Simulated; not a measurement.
## Calculated electric field gradients for AlHO2

The cell is a structure deposited in the COD, ions relaxed with PBE at fixed cell.

Space group Pnma (No. 62); a = 9.3200, b = 2.8120, c = 4.3150 Å.

| site | Wyckoff | site symmetry | x | y | z |
| --- | --- | --- | --- | --- | --- |
| Al | 4c | .m. | 0.8587 | 0.2500 | 0.0486 |
| H | 4c | .m. | 0.0950 | 0.2500 | 0.4230 |
| O9 | 4c | .m. | 0.1959 | 0.2500 | 0.6988 |
| O13 | 4c | .m. | 0.0549 | 0.2500 | 0.2017 |

One atom of each set is listed.

All values are calculated (DFT, PBE, plane waves and PAW, scalar-relativistic, 420 eV cutoff, Γ-centred 3×7×5 k-points, Fermi–Dirac smearing 0.02 eV), not measured.

C_Q = eQV_zz/h, which is 24.18 MHz for Q = 1 b and V_zz = 10²¹ V/m²; η = (V_xx − V_yy)/V_zz.

27Al: I = 5/2, Q = 146.6 mb; ²H: I = 1, Q = 2.858 mb; ¹⁷O: I = 5/2, Q = -25.58 mb. Nuclear quadrupole moments: year-2017 set (Pyykkö).

Question: Give the quadrupolar parameters of the distinct sites.

Answer: 

| site | atoms | first shell | V_xx, V_yy, V_zz (10²¹ V/m²) | η | C_Q (MHz) |
| --- | --- | --- | --- | --- | --- |
| Al | 4 | 6 O at 1.85–1.95 Å | -0.079, -0.53, 0.61 | 0.74 | 2.16 |
| H | 4 | 1 O at 1.03 Å; also 1 O at 1.52 Å | -1.00, -1.05, 2.05 | 0.02 | 0.142 |
| O9 | 4 | 3 Al at 1.85–1.86 Å; also 3 H at 1.52–2.59 Å | 0.39, 1.95, -2.34 | 0.66 | 1.45 |
| O13 | 4 | 1 H at 1.03 Å, 3 Al at 1.94–1.95 Å; also 1 Al at 3.03 Å | -3.20, -4.00, 7.21 | 0.11 | -4.46 |

At H V_zz points along its bond to O (within 4°). At O9 V_zz stands upright on the plane through its three neighbours (within 5°). At O13 V_zz points along its shortest bond, to H (within 3°).

At this cell the PBE pressure is 12 GPa, so with PBE the cell would grow if it were relaxed. The entry's cell may itself be off. The entry's hydrogen positions were far off; the other atoms hardly move on relaxation.

The relaxation (8 steps) took 29 s of wall time (29 s of CPU time) and 0.49 GiB at its peak, on 1 thread of Intel Xeon 6975P-C (Granite Rapids) (x86_64; 48 cores open to the job, memory cap 2.5 GiB, no GPU), a shared host with a load of 0.5 a core.
